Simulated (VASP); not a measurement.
A run of VASP 6.6.1 is set up as follows.

INCAR

```
PREC = Accurate
ENCUT = 600
EDIFF = 1E-7
ISMEAR = 0
SIGMA = 0.1
LREAL = F
LASPH = T
NELM = 100
ALGO = Normal
ISIF = 3
LWAVE = F
LCHARG = F
METAGGA = R2SCAN
LMIXTAU = T
IBRION = 2
NSW = 80
EDIFFG = -0.004
```

KPOINTS

```
regular mesh
0
Gamma
  6 6 6
```

POSCAR

```
TiSb2
1.0
   -3.3300000000      3.3300000000      2.9090000000
    3.3300000000     -3.3300000000      2.9090000000
    3.3300000000      3.3300000000     -2.9090000000
Ti Sb
2 4
Direct
    0.2500000000      0.2500000000      0.0000000000
    0.7500000000      0.7500000000      0.0000000000
    0.6515600000      0.1515600000      0.8031200000
    0.1515600000      0.3484400000      0.5000000000
    0.3484400000      0.8484400000      0.1968800000
    0.8484400000      0.6515600000      0.5000000000
```

Potentials or basis: VASP PAW PBE potentials, release 64 (Ti_sv, Sb).

Launch:

```console
$ cat potpaw_PBE.64/Ti_sv/POTCAR potpaw_PBE.64/Sb/POTCAR > POTCAR
$ mpirun -np 1 vasp_std > vasp.out
```

Estimate the band gap on the k mesh.

none (metal or under the smearing width).

Predict the relaxed cell.

a = 5.558 Å, b = 5.558 Å, c = 5.558 Å, α = 105.70°, β = 105.70°, γ = 117.31°.

Final structure:
```cif
data_structure
_symmetry_space_group_name_H-M 'P 1'
_symmetry_Int_Tables_number 1
_cell_length_a 5.5576
_cell_length_b 5.5576
_cell_length_c 5.5576
_cell_angle_alpha 105.698
_cell_angle_beta 105.698
_cell_angle_gamma 117.313
_cell_volume 130.26
loop_
_atom_site_label
_atom_site_type_symbol
_atom_site_fract_x
_atom_site_fract_y
_atom_site_fract_z
_atom_site_occupancy
Ti1 Ti 0.25000 0.25000 0.00000 1
Ti2 Ti 0.75000 0.75000 0.00000 1
Sb1 Sb 0.65180 0.15181 0.80361 1
Sb2 Sb 0.15181 0.34819 0.50000 1
Sb3 Sb 0.34819 0.84820 0.19639 1
Sb4 Sb 0.84820 0.65181 0.50000 1
```

 The run has no spin-orbit coupling, so splittings on Sb are missing.

Time and hardware: the r2SCAN cell relaxation behind this (6 atoms in its input) needed 43 min (wall time) on one MPI rank of AMD EPYC 9R45 (Zen 5). The host was shared, so the time is rough.
